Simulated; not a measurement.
# SnSb under changes of volume

One of the cells (29.945 Å³/atom); the others are scaled copies at fixed shape and fractional positions:

```
CELL_PARAMETERS angstrom
0.00000 3.10533 3.10533
3.10533 0.00000 3.10533
3.10533 3.10533 0.00000
ATOMIC_POSITIONS crystal
Sb 0.50000 0.50000 0.50000
Sn 0.00000 0.00000 0.00000
```

Measurements of this composition are mostly on another form, of space group No. 166.

| Quantity | Value |
| --- | --- |
| Program | unnamed code |
| Functional | rPW86-PBE |
| Dispersion | rVV10 |
| Potentials or basis | built-in PAW |
| Cutoff | 420 eV (not typed: the program's choice for these potentials) |
| k mesh | 8 × 8 × 8 |
| Occupations | gaussian, width 0.15 eV |
| Spin | spin-orbit coupling, no magnetisation |

```tsv
volume (Å³/atom)	energy over the lowest point (meV/atom)	pressure (GPa)
28.148	37.84	5.1
28.747	21.53	3.7
29.346	10.13	2.5
29.945	3.11	1.4
30.544	0.00	0.4
31.143	0.39	-0.5
31.742	?	?
```

Q: What does the run at 31.742 Å³/atom give?

A: Energy over the lowest point 3.92 meV/atom; pressure -1.3 GPa.

Worked out: A Birch-Murnaghan fit of order 3 (a polynomial in V^(-2/3)) to the other rows has its minimum at 30.77 Å³/atom with B0 = V·E''(V) = 46 GPa and B' = 4.8. It gives 3.90 meV/atom at 31.742 Å³/atom, against the run's 3.92, and -dE/dV = -1.3 GPa, against -1.3.

Energies are extrapolated to zero smearing.

Cost: 7 timed runs behind this (inputs of 2 atoms) needed 12 to 19 s of wall time each (median 15 s), on one thread of Arm Neoverse V1. Launch command: `dft run input.yaml --threads 1 --pin off --max-ram 2560MiB --backend cpu --events-out ev --progress --plain --runs-dir out`. The hosts were shared, and the program was a development build.
